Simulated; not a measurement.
# TiSe2: response to strain, part 2 of 2

TiSe2 is deformed so: equal xy, yz and zx engineering shear strains of +2 %. What stress and forces result, by LAPW, PAW and all-electron datasets made for the crystal?

DFT PBEsol; a database cell (COD). «Crystal datasets» are all-electron PAW datasets made for this crystal. Earlier steps stand in the parts before.

## Step 5: Datasets made for this crystal

A COD entry behind a cell of this session may itself be a prediction, so a difference from it is no test against experiment.

Contents of input.yaml:

```yaml
crystal:
  lattice:
    - [3.5360018066, 0.0353600181, 0.0353600181]
    - [-1.7373782294, 3.0445873834, 0.0129426649]
    - [0.06004, 0.06004, 6.004]
  atoms:
    - { symbol: Ti, position: [0.0, 0.0, 0.0] }
    - { symbol: Se, position: [0.3333333333, 0.6666666667, 0.2552] }
    - { symbol: Se, position: [0.6666666667, 0.3333333333, 0.7448] }
kpoints:
  mp_grid: { grid: [12, 12, 6] }
scf:
  occupations: { method: fermi_dirac, width: 0.03 }
hamiltonian:
  xc: pbesol
  pseudopotentials: { kind: all_electron, datasets: crystal }
output:
  forces: true
  stress: true
  eigenvalues: true
  efg: { contact_densities: true }
```

Command:

```console
$ dft run input.yaml --threads 1 --pin off --max-ram 6144MiB --backend cpu --events-out ev --progress --plain --runs-dir out
```

Standard output:

```text
hamiltonian.pseudopotentials.datasets: crystal makes datasets for this crystal and solves the spheres of its atoms anew in each pass: cutoff 220.0 eV, the density's 1100.0 eV; for an error of 0.50 meV an atom under PBE, 1.5 meV for the cell; an energy difference from a run of another recipe may be off by several times the error for the cell, under r2SCAN by more, where some 0.1 meV an atom stays at smaller errors; Ti in spheres of 1.376 Å, 4 of its electrons in bands, 8 on its site; Se in spheres of 1.154 Å, 6 of its electrons in bands, 10 on its site; only band paths and densities of states list, in semicore columns, the levels of the semicore shells that are solved separately: 3s of Ti, 3p of Ti, 3d of Se
Engine: dft
Pseudopotentials: kind: all_electron
Pseudopotential: Ti, paw, valence charge 12, recommended cutoff 220 eV (normal), Koelling and Harmon's equation, gaussian nucleus
Pseudopotential: Se, paw, valence charge 16, recommended cutoff 220 eV (normal), Koelling and Harmon's equation, gaussian nucleus
Functional definition: PBEsol
  exchange = pbesol_x
  correlation = pbesol_c
Crystal: 3 atoms, lattice volume = 64.993 Å³
Basis set: ecut = 220 eV, 497 PW (Γ), exchange–correlation on 40×40×72 points (8 copies of the dense FFT grid, shifted against one another)
Bands: 12, of which v1, the nominal top of the filled ones, is band 8 counted from 1 (7 counted from 0)
Symmetry: 2 space group operations
Space group: P-1 (ITA 2), of the structure as read, at distance tolerance 4.0e-5 Å
k-points: 436 of 864
Non-local potential: Ti, projectors of the file, l = 0: 1, l = 1: 1, l = 2: 2
Non-local potential: Se, projectors of the file, l = 0: 1, l = 1: 1
PAW form: soft (Blöchl's): semilocal exchange-correlation on the pseudo side does not see the compensation charge
PAW one-centre angular grid: Ti, 590 points (default); XC on its mesh's 1951 points in the sphere
PAW one-centre angular grid: Se, 110 points (default); XC on its mesh's 1845 points in the sphere
Initial density: superposition of atomic densities (neutral atoms: chi_scale 0, normalization atom)
Initial wavefunctions: pseudopotential atomic-orbital guess
Functional: x = pbesol(κ = 0.804, μ = 0.12345679012345678), c = pbesol(β = 0.046)
iter 1 solved again at ethr=1.23e-2 eV; its pass at ethr=1.00e-1 eV (dr2=1.97e0 eV) is discarded
SCF iter   1: F=—  HF=-155373.027208 eV  |F-HF|=—  |Δ(HF+E_count)|=         —  Δρ=5.06e-2  dr2=2.05e0  ethr=1.23e-2  ⟨swp⟩=2.1  Hψ=28597  notcnv=0
preconditioner: auto → Kerker (q_TF=auto, 2.160 Å⁻¹)  [metal: Δε(μ)=0.012 eV  Ē_g=7.352 eV  σ=0.030 eV  W_gap=0.10  n_scr=10 (ndim 8)  ℏωp=18.4 eV  f_vac=0.000  D(μ)=0.31/eV (n_scr^D=0)]
SCF iter   2: F=—  HF=-155372.744084 eV  |F-HF|=—  |Δ(HF+E_count)|=   2.83e-1  Δρ=2.57e-2  dr2=1.28e0  ethr=1.23e-2  ⟨swp⟩=3.4  Hψ=12749  notcnv=0
SCF iter   3: F=—  HF=-155372.651329 eV  |F-HF|=—  |Δ(HF+E_count)|=   9.28e-2  Δρ=1.34e-2  dr2=2.83e-1  ethr=7.98e-3  ⟨swp⟩=2.0  Hψ=10466  notcnv=0
SCF iter   4: F=—  HF=-155372.599213 eV  |F-HF|=—  |Δ(HF+E_count)|=   5.21e-2  Δρ=5.86e-3  dr2=3.28e-2  ethr=1.77e-3  ⟨swp⟩=3.3  Hψ=16446  notcnv=0  defer=14
SCF iter   5: F=—  HF=-155372.597672 eV  |F-HF|=—  |Δ(HF+E_count)|=   1.54e-3  Δρ=2.38e-3  dr2=1.52e-2  ethr=2.05e-4  ⟨swp⟩=3.1  Hψ=11165  notcnv=0  defer=17
SCF iter   6: F=—  HF=-155372.599225 eV  |F-HF|=—  |Δ(HF+E_count)|=   1.55e-3  Δρ=1.98e-3  dr2=8.00e-3  ethr=9.49e-5  ⟨swp⟩=2.0  Hψ=10332  notcnv=0  defer=10
SCF iter   7: F=—  HF=-155372.598578 eV  |F-HF|=—  |Δ(HF+E_count)|=   6.47e-4  Δρ=7.00e-4  dr2=1.17e-3  ethr=5.00e-5  ⟨swp⟩=2.0  Hψ=11982  notcnv=0  defer=18
iter 8 solved again at ethr=7.24e-8 eV; its pass at ethr=7.31e-6 eV (dr2=1.16e-5 eV) is discarded
SCF iter   8: F=—  HF=-155372.598544 eV  |F-HF|=—  |Δ(HF+E_count)|=   3.38e-5  Δρ=1.10e-4  dr2=1.05e-5  ethr=7.24e-8  ⟨swp⟩=4.0  Hψ=23619  notcnv=0  defer=7
eigensolver tolerance schedule: the retry pair's looser diagonalisation over-reported the residual by 0.10 of it (diagonalisation noise at 0.11 of the residual, at the tolerance the schedule requests for it); recorded, not acted on — ethr = c·dr2/N_el stays at c = 1.0e-1
SCF iter   9: F=—  HF=-155372.598547 eV  |F-HF|=—  |Δ(HF+E_count)|=   2.73e-6  Δρ=3.69e-5  dr2=1.45e-6  ethr=6.56e-8  ⟨swp⟩=2.0  Hψ=8844  notcnv=0  defer=6
SCF iter  10: F=—  HF=-155372.598548 eV  |F-HF|=—  |Δ(HF+E_count)|=   6.32e-7  Δρ=1.11e-5  dr2=1.59e-7  ethr=9.04e-9  ⟨swp⟩=3.1  Hψ=11086  notcnv=0  defer=6
SCF iter  11: F=-155372.598548 eV  HF=-155372.598548 eV  |F-HF|=2.10e-9  |Δ(HF+E_count)|=   1.90e-8  Δρ=3.71e-6  dr2=1.18e-8  ethr=9.95e-10  ⟨swp⟩=3.1  Hψ=10639  notcnv=0  defer=4
SCF 1 converged in 11 iterations: F = -155372.598540 eV  dr2 = 1.18e-8
  Residual-converged pass: ⟨swp⟩=4.6  Hψ=16086  notcnv=0  max |occ|·‖R‖ = 6.4e-6 eV (tolerance 6.5e-6 eV)  dr2=1.46e-8  dr2_onsite=4.25e-9  max |Δocc| = 4.1e-9
SCF converged after 11 iterations
Free energy (F): -155372.598540 eV
Harris-Foulkes:  -155372.598540 eV  (|F-HF|=2.10e-9)
Internal energy: -155372.596170 eV  (E = F + TS)
E sigma→0 (E₀):  -155372.597355 eV
Entropy (-TS):   -0.002370 eV (-0.790 meV/atom)
Past the cutoff: the bands carry plane waves up to 1.75 times it, of which those up to 1.5 times it add -0.000540 eV an atom, each by itself; the spheres take 0.000136 eV an atom off the energy for waves past 1.75 times it
By the cutoff:   a pressure is off by up to 0.006 GPa (1.2 times the spheres' own share and the shells' term, over an atom's volume, and 0.004 GPa: a bound that held against runs at twice the plane waves)
Past the cutoffs: a stress includes 0.0025 GPa for waves and charges beyond them, in addition to the slope of what the spheres take
In the spheres:  the bands' charges fall short by 2.6e-7 e at most (sound up to 1e-3), those of shells solved beside the bands by 4.2e-7 e (sound up to 5e-4)
Fermi energy:    10.083108 eV
--- Per-component energies (eV) ---
  The terms above E_closure are by the made datasets' own strengths, without shells solved beside the bands.
--- Forces (eV/Å), atoms counted from 1 ---
  atom   1  Ti     0.00000000     0.00000000     0.00000000
  atom   2  Se    -0.11214729    -0.14954491    -0.09025236
  atom   3  Se     0.11214729     0.14954491     0.09025236
  max |Σ_I F_I| component: 0.00e0 eV/Å
--- Stress (GPa, compression-positive) ---
       -2.323474      -0.537748      -1.004885
       -0.537748      -3.046880      -1.320462
       -1.004885      -1.320462      -1.307388
  P = ⅓ Tr σ = -2.2259 GPa (-22.259 kbar)
  It holds what live shells' own plane waves past their cutoff add
--- PAW observables at the nuclei: V_zz in 10²¹ V/m², potentials from the cell's mean, atoms counted from 1 ---
  atom   1  Ti V_zz =    -2.571077   η = 0.4083   by run symmetry: allowed
            electrostatic potential = -2524.993621 V   contact ρ = 56685.379351 e/Å³
  atom   2  Se V_zz =    -2.760916   η = 0.6631   by run symmetry: allowed
            electrostatic potential = -4709.434103 V   contact ρ = 262469.613264 e/Å³
  atom   3  Se V_zz =    -2.760916   η = 0.6631   by run symmetry: allowed
            electrostatic potential = -4709.434103 V   contact ρ = 262469.613264 e/Å³
--- Band table (eV; the first three rows and the last of 436) ---
  k-point 0: bands = ["-3.8793", "-2.4354", "4.7048", "7.7040", "7.8729", "10.2887", "10.4809", "10.5164", "10.5930", "10.6596"]
  k-point 1: bands = ["-3.8127", "-2.5496", "4.9686", "7.7196", "7.8842", "9.4986", "10.4396", "10.4798", "10.5813", "10.6198"]
  k-point 2: bands = ["-3.6330", "-2.8199", "5.6675", "7.7520", "7.9073", "8.3085", "10.3158", "10.4704", "10.5103", "10.5886"]
  k-point 435: bands = ["-2.3600", "-2.0527", "4.8411", "5.5175", "7.3583", "7.5087", "8.9364", "9.0044", "9.9337", "11.4470"]
```

Run time: 35 s. Hardware: 1 thread of Intel Xeon 6975P-C (Granite Rapids), shared host; peak memory 1.2 GiB.

In short: pressure -2.23 GPa; no gap; largest force 0.208 eV/Å; Vzz Ti1 -2.57 (η = 0.41), Se2 -2.76 (η = 0.66) (10²¹ V/m²).

## Step 6: Side by side

Stress (GPa, compression positive):

```
          method     xx     yy     zz     yz     xz     xy
            LAPW  -2.32  -3.04  -1.30  -1.32  -1.00  -0.54
             PAW  -2.32  -3.04  -1.30  -1.32  -1.00  -0.54
crystal datasets  -2.32  -3.05  -1.31  -1.32  -1.00  -0.54
```

Forces (eV/Å):

```csv
atom,LAPW x,LAPW y,LAPW z,PAW x,PAW y,PAW z,crystal datasets x,crystal datasets y,crystal datasets z
Ti1,0.000,0.000,0.000,0.000,0.000,0.000,0.000,0.000,0.000
Se2,-0.112,-0.150,-0.090,-0.112,-0.150,-0.090,-0.112,-0.150,-0.090
Se3,0.112,0.150,0.090,0.112,0.150,0.090,0.112,0.150,0.090
```

| method | pressure (GPa) | largest force (eV/Å) | Vzz Ti1 (10²¹ V/m²) | Vzz Se2 (10²¹ V/m²) | SCF cycles, all passes |
| --- | --- | --- | --- | --- | --- |
| LAPW | -2.22 | 0.208 | – | – | 8 |
| PAW | -2.22 | 0.208 | -2.59 | -2.72 | 6 |
| crystal datasets | -2.23 | 0.208 | -2.57 | -2.76 | 11 |

## Step 7: Outcome

What follows sums up all 2 parts.

```
                                 quantity                                              value
                                 pressure  LAPW -2.22, PAW -2.22, crystal datasets -2.23 GPa
largest shear or deviatoric stress (LAPW)                                           1.32 GPa
```

**Reading.** The largest part of the stress beyond the pressure is 1.32 GPa in size, in the yz component; the atoms are carried along and not relaxed. No run of the undeformed cell stands beside it, so the pressure holds what the given cell had before the change. PAW: stress within 0.01 GPa of LAPW, forces within 1 meV/Å. Crystal datasets: stress within 0.01 GPa of LAPW, forces within 1 meV/Å.
